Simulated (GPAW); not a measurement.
The system is Ni3Pt.

```
CELL_PARAMETERS angstrom
3.62457 0.00000 0.00000
0.00000 3.62457 0.00000
0.00000 0.00000 3.62457
ATOMIC_POSITIONS crystal
Pt 0.00000 0.00000 0.00000
Ni 0.50000 0.50000 0.00000
Ni 0.00000 0.50000 0.50000
Ni 0.50000 0.00000 0.50000
```

The cell comes from a database or a generator and needn't be the stable form of this composition.

Base run:

| Property | Result |
| --- | --- |
| Program | GPAW 26.7.0 |
| Functional | PBEsol |
| Potentials or basis | PAW data sets generated in the run's folder for this functional |
| Cutoff | 600 eV |
| Basis | pw |
| k mesh | 6 × 6 × 6 |
| Occupations | fermi-dirac, width 0.05 eV |
| Spin | collinear spin, ferromagnetic start |
| Starting moments | [0.0, 1.0, 1.0, 1.0] μB |

Its results: pressure -2.5 GPa; net moment 2.52 μB per cell; site moments Pt +0.36; Ni +0.76 μB.

Question: The run is repeated on the same cell with these changes: functional from PBEsol to LDA; potentials or basis from PAW data sets generated in the run's folder for this functional to the program's PAW data sets (release 1.2.1) made for this functional. What comes out?

Answer: Pressure -10.7 GPa; net moment 2.20 μB per cell; site moments Pt +0.32; Ni +0.65 μB.

Caveats: the stock nickel data set gives pressures a few GPa off other programs.

Not every run made on this cell is shown here.

Wall time of the runs with 4 atoms in the input: LDA band structure, 3.3 min; PBEsol band structure, 3.3 min. They ran on one thread of Arm Neoverse V2. The times give a sense of scale, and aren't a controlled comparison. The hosts were shared, so the times are rough.
